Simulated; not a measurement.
# CdIn2O4 (Fd-3m): zone-centre phonons and dielectric response

Perturbation theory with PBEsol on the PBEsol cell, ground state and force constants on a 4×4×4 mesh. The values are computed, spin-unpolarised, and not measurements.

It is cubic, Fd-3m (No. 227); conventional cell a = 9.191 Å, 13.86 Å³ an atom. Cd has 4 O at 2.19 Å; In has 6 O at 2.19 Å; O has 3 In at 2.19 Å and 1 Cd at 2.19 Å.

```yaml
crystal:
  lattice:
    - [0.00000, 4.59546, 4.59546]
    - [4.59546, 0.00000, 4.59546]
    - [4.59546, 4.59546, 0.00000]
  atoms:
    - { symbol: Cd, position: [0.25000, 0.25000, 0.25000] }
    - { symbol: Cd, position: [0.00000, 0.00000, 0.00000] }
    - { symbol: In, position: [0.12500, 0.62500, 0.62500] }
    - { symbol: In, position: [0.62500, 0.62500, 0.62500] }
    - { symbol: In, position: [0.62500, 0.12500, 0.62500] }
    - { symbol: In, position: [0.62500, 0.62500, 0.12500] }
    - { symbol: O, position: [0.86226, 0.86226, 0.86226] }
    - { symbol: O, position: [0.83679, 0.38774, 0.38774] }
    - { symbol: O, position: [0.38774, 0.38774, 0.83679] }
    - { symbol: O, position: [0.38774, 0.83679, 0.38774] }
    - { symbol: O, position: [0.86226, 0.86226, 0.41321] }
    - { symbol: O, position: [0.86226, 0.41321, 0.86226] }
    - { symbol: O, position: [0.38774, 0.38774, 0.38774] }
    - { symbol: O, position: [0.41321, 0.86226, 0.86226] }
```

Optical modes without the longitudinal term:

| ω (cm⁻¹) | degeneracy | IR intensity, summed over the level ((D/Å)²/amu) |
| --- | --- | --- |
| 82 | 3 | 0.00 |
| 111 | 3 | 2.29 |
| 119 | 3 | 0.00 |
| 155 | 2 | 0.00 |
| 229 | 3 | 3.40 |
| 282 | 1 | 0.00 |
| 300 | 3 | 0.00 |
| 320 | 2 | 0.00 |
| 349 | 3 | 160.74 |
| 367 | 3 | 0.00 |
| 401 | 3 | 0.00 |
| 451 | 2 | 0.00 |
| 468 | 3 | 29.41 |
| 499 | 3 | 0.00 |
| 569 | 1 | 0.00 |
| 581 | 1 | 0.00 |

All optical modes at Γ are real, from 82 to 581 cm⁻¹ without the longitudinal term; this says nothing of other wave vectors. The long-range field leaves the highest mode where it is. By the program's warning the force constants, and with them frequencies and ε⁰, aren't converged on this mesh. Of the real levels 4 are infrared active, the strongest at 349 cm⁻¹.

The electronic dielectric tensor ε∞ is 5.07 in all directions. With the ions relaxed, ε⁰ is 11.3 in all directions. Born charges, averaged over directions: Cd +2.49, In +3.10, O -2.17 e. The program notes that the ground state's band table doesn't vouch for all the bands that the response reads.

For comparison, on the r2SCAN cell the mean ε∞ is 4.38 with r2SCAN (ground state on 4×4×4; least gap 1.57 eV in its run on 6×6×6 and the special points).

The runs are scalar-relativistic, without spin-orbit coupling.

Timing: 7 timed runs behind this took 5.6 to 98 s of wall time each (median 12 s), on one NVIDIA H100 GPU, with 2 threads of AMD EPYC 7R13 (Zen 3). For example: PBE band structure (14 atoms), 5.6 s; r2SCAN single point (14 atoms), 7.3 s; PBEsol relaxation (14 atoms), 9.5 s; r2SCAN relaxation (14 atoms), 12 s; PBE relaxation (14 atoms), 16 s; PBEsol phonon run, 74 s. Each time covers all that its run computed. The hosts were shared, so the times are rough. The program was a development build.
